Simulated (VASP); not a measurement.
Wanted: the native input for a VASP 6.6.1 run.

```
Task                    : density of states
Functional              : RPBE
Dispersion              : D3(BJ)
Potentials or basis     : VASP PAW PBE potentials, release 54 (Ni, O)
Cutoff                  : 500 eV
k mesh                  : 8 × 8 × 5
Occupations             : gaussian, width 0.1 eV
Spin                    : non-collinear spin, ferromagnetic start
Starting moments        : [[0.577, 0.577, 0.577], [0.0, 0.0, 0.0], [0.0, 0.0, 0.0]] μB
Hubbard terms           : Ni d U = 7 eV, J = 1.0 eV
LDAUTYPE                : 1
Hund's J                : 1
k mesh for the DOS      : 12 × 12 × 8
Occupations for the DOS : tetrahedron
Further INCAR settings  : ALGO = Normal; EDIFF = 1e-06
```

NiO2:

```xyz
3
Lattice="2.7988 0.0000 0.0000 -1.3994 2.4238 0.0000 0.0000 0.0000 4.6183" Properties=species:S:1:pos:R:3 pbc="T T T"
Ni    0.0000    0.0000    2.3091
O     0.0000    1.6159    1.3576
O     1.3994    0.8079    3.2607
```

The cell comes from a database or a generator and needn't be the stable form of this composition.

These files were run (other wordings do the same):

POSCAR

```
NiO2
2.7988
    0.999993520437      0.000000000000      0.000000000000
   -0.499996760219      0.866019792340      0.000000000000
    0.000000000000      0.000000000000      1.650090395884
Ni O
1 2
Direct
    0.0000000000      0.0000000000      0.5000000000
    0.3333333333      0.6666666667      0.2939610000
    0.6666666667      0.3333333333      0.7060390000
```

INCAR.step1

```
SYSTEM = NiO2
PREC = Accurate ; ENCUT = 500
EDIFF = 1E-6 ; ISMEAR = 0
SIGMA = 0.1 ; LREAL = .FALSE.
LASPH = .TRUE. ; NELM = 100
ALGO = Normal ; ISIF = 2
LWAVE = .FALSE. ; LCHARG = .TRUE.
LNONCOLLINEAR = .TRUE. ; MAGMOM = 0.577 0.577 0.577 0 0 0 0 0 0
LMAXMIX = 4 ; LDAU = .TRUE.
LDAUTYPE = 1 ; LDAUL = 2 -1
LDAUU = 7 0 ; LDAUJ = 1 0
LDAUPRINT = 1 ; GGA = RP
IVDW = 12
```

KPOINTS.step1

```
Automatic mesh
0
G
  8 8 5
  0 0 0
```

INCAR.step2

```
SYSTEM = NiO2
PREC = Accurate ; ENCUT = 500
EDIFF = 1E-6 ; ISMEAR = -5
SIGMA = 0.1 ; LREAL = .FALSE.
LASPH = .TRUE. ; NELM = 100
ALGO = Normal ; ISIF = 2
LWAVE = .FALSE. ; LCHARG = .FALSE.
LNONCOLLINEAR = .TRUE. ; MAGMOM = 0.577 0.577 0.577 0 0 0 0 0 0
LORBIT = 11 ; LMAXMIX = 4
LDAU = .TRUE. ; LDAUTYPE = 1
LDAUL = 2 -1 ; LDAUU = 7 0
LDAUJ = 1 0 ; LDAUPRINT = 1
GGA = RP ; IVDW = 12
NEDOS = 1001 ; ICHARG = 11
```

KPOINTS.step2

```
Automatic mesh
0
G
  12 12 8
  0 0 0
```

Potentials or basis: VASP PAW PBE potentials, release 54 (Ni, O).

Run with:

```console
$ cat potpaw_PBE.54/Ni/POTCAR potpaw_PBE.54/O/POTCAR > POTCAR
$ cp INCAR.step1 INCAR
$ cp KPOINTS.step1 KPOINTS
$ mpirun -np 1 vasp_ncl > vasp.out
$ cp INCAR.step2 INCAR
$ cp KPOINTS.step2 KPOINTS
$ mpirun -np 1 vasp_ncl > vasp.out
```

Results of the run:

| Item | Value |
| --- | --- |
| Net moment | 0.00 μB per cell |
| Valence electrons inside the program's atomic spheres | Ni 9.62; O 4.92 |
| Dispersion energy per atom | -0.614 eV |

Wall time 16 min on 1 thread of Intel(R) Xeon(R) Platinum 8488C (Sapphire Rapids), on a shared host, peak memory 0.74 GiB.
